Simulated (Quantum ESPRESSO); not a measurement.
HfPbO3:

```
Pb Hf O
1.0
     4.15548    0.00000    0.00000
     0.00000    4.15548    0.00000
     0.00000    0.00000    4.15548
Pb Hf O
1 1 3
Direct
  0.00000 0.00000 0.00000
  0.50000 0.50000 0.50000
  0.50000 0.50000 0.00000
  0.50000 0.00000 0.50000
  0.00000 0.50000 0.50000
```

The cell comes from a database or a generator and needn't be the stable form of this composition.

Base run:

- Program: Quantum ESPRESSO 7.5
- Functional: PBEsol
- Potentials or basis: GBRV 1.5 PBEsol
- Cutoff: 612 eV
- Density cutoff: 4898 eV
- k mesh: 7 × 7 × 7
- Occupations: fermi-dirac, width 0.05 eV
- Spin: no spin polarisation
- Hubbard terms: Hf d U = 4 eV

Its results: band gap on the k mesh 2.56 eV, indirect (least direct gap 2.72 eV); pressure -2.5 GPa.

Task: The run is repeated on the same cell with these changes: hubbard terms from Hf d U = 4 eV to Hf d U = 3 eV. What comes out?

Result: Band gap on the k mesh 2.57 eV, indirect (least direct gap 2.73 eV); pressure -3.3 GPa.

Caveats: spin-orbit coupling is left out, which as a rule narrows the gap of such compounds by several tenths of an eV; an odd mesh through Γ misses points on the zone boundary, where band edges often lie.

Time and hardware: of two timed runs behind this (PBEsol+U single point; inputs of 5 atoms), the shorter needed 37 s of wall time and the longer 40 s, on 2 MPI ranks of AMD EPYC 7R43 (Zen 3). Launch command: `OMP_NUM_THREADS=1 mpirun -n 2 pw.x -nk 2 -in pw.in > pw.out`. The hosts were shared with other jobs.
